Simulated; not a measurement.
Cr: band structure with PBEsol

The system is Cr.

```
Cr
1.0
    -1.48445    1.48445    1.48445
     1.48445   -1.48445    1.48445
     1.48445    1.48445   -1.48445
Cr
1
Direct
  0.00000 0.00000 0.00000
```

```
Program                             : unnamed code
Task                                : band structure
Functional                          : PBEsol
Potentials or basis                 : built-in PAW earlier set
Cutoff                              : 930 eV (not typed: the program's choice for these potentials)
k mesh                              : 12 × 12 × 12
Occupations                         : fermi-dirac, width 0.05 eV
Spin                                : collinear spin, ferromagnetic start
Starting moments                    : [3.0] μB
Path                                : [["G", "H", "N", "G", "P", "H"], ["P", "N"]]
Points for each segment of the path : 14
```

| Item | Value |
| --- | --- |
| Pressure | -32.3 GPa |
| Band gap on the k mesh | none (metal or under the smearing width) |
| Net moment | 0.00 μB per cell |
| Absolute moment | 0.00 μB per cell |

Levels at the corners of the path, in eV from the Fermi level:
Spin up:
```
point  band 3  band 4  band 5  band 6  band 7  band 8  band 9  band 10  band 11  band 12
    Γ  -42.63  -42.63   -7.41   -0.71   -0.71   -0.71    1.02     1.02    21.33    21.33
    H  -43.07  -43.07   -3.60   -3.60    2.15    2.15    2.15     9.51     9.51     9.51
    N  -42.83  -42.63   -3.84   -2.02    0.86    1.01    1.29     2.48     8.55    16.17
    Γ  -42.63  -42.63   -7.41   -0.71   -0.71   -0.71    1.02     1.02    21.33    21.33
    P  -42.94  -42.94   -1.99   -1.99   -1.99    1.34    1.34     9.18     9.18     9.18
    H  -43.07  -43.07   -3.60   -3.60    2.15    2.15    2.15     9.51     9.51     9.51
    P  -42.94  -42.94   -1.99   -1.99   -1.99    1.34    1.34     9.18     9.18     9.18
    N  -42.83  -42.63   -3.84   -2.02    0.86    1.01    1.29     2.48     8.55    16.17
```
Spin down:
```csv
point,band 4,band 5,band 6,band 7,band 8,band 9,band 10,band 11
Γ,-42.63,-7.41,-0.71,-0.71,-0.71,1.02,1.02,21.33
H,-43.07,-3.60,-3.60,2.15,2.15,2.15,9.51,9.51
N,-42.63,-3.84,-2.02,0.86,1.01,1.29,2.48,8.55
Γ,-42.63,-7.41,-0.71,-0.71,-0.71,1.02,1.02,21.33
P,-42.94,-1.99,-1.99,-1.99,1.34,1.34,9.18,9.18
H,-43.07,-3.60,-3.60,2.15,2.15,2.15,9.51,9.51
P,-42.94,-1.99,-1.99,-1.99,1.34,1.34,9.18,9.18
N,-42.63,-3.84,-2.02,0.86,1.01,1.29,2.48,8.55
```

Wall time 6.3 s on 2 threads of AMD EPYC 7R43 64-Core Processor (Zen 3) (shared host), peak memory 0.38 GiB.

Caveat: the starting moments collapsed, and a magnetic state may lie lower; the pressure on the cell as given is tens of GPa; the PAW data sets come from PBE, with cores solved anew for the run's functional, which leaves a small shift of forces and pressure; the starting moments weren't kept.
